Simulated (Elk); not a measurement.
The system is CsBr.

```
Cs Br
1.0
     4.32562    0.00000    0.00000
     0.00000    4.32562    0.00000
     0.00000    0.00000    4.32562
Cs Br
1 1
Direct
  0.00000 0.00000 0.00000
  0.50000 0.50000 0.50000
```

The cell comes from a database or a generator and needn't be the stable form of this composition.

Base run:

- Program: Elk 11.2.3 (patched build)
- Functional: LDA
- Potentials or basis: APW+lo
- rgkmax: 8
- k mesh: 6 × 6 × 6
- Occupations: fermi-dirac, width 0.05 eV
- Spin: no spin polarisation

Its results: band gap on the k mesh 4.03 eV, indirect (least direct gap 4.04 eV).

**Question.** The run is repeated on the same cell with these changes: functional from LDA to PBEsol. What comes out?

**Answer.** Band gap on the k mesh 4.25 eV, indirect (least direct gap 4.25 eV).

Caveats: spin-orbit coupling is left out, which moves the levels of the heavy elements.

Wall-clock times with 2 atoms in the input: LDA band structure, 27 s; PBEsol band structure, 30 s. They ran on 4 threads of Intel Xeon at 2.5 GHz (Skylake/Cascade Lake). Launch command: `OMP_NUM_THREADS=4 elk`. This isn't a like-for-like benchmark. The hosts were shared, so the times are rough.
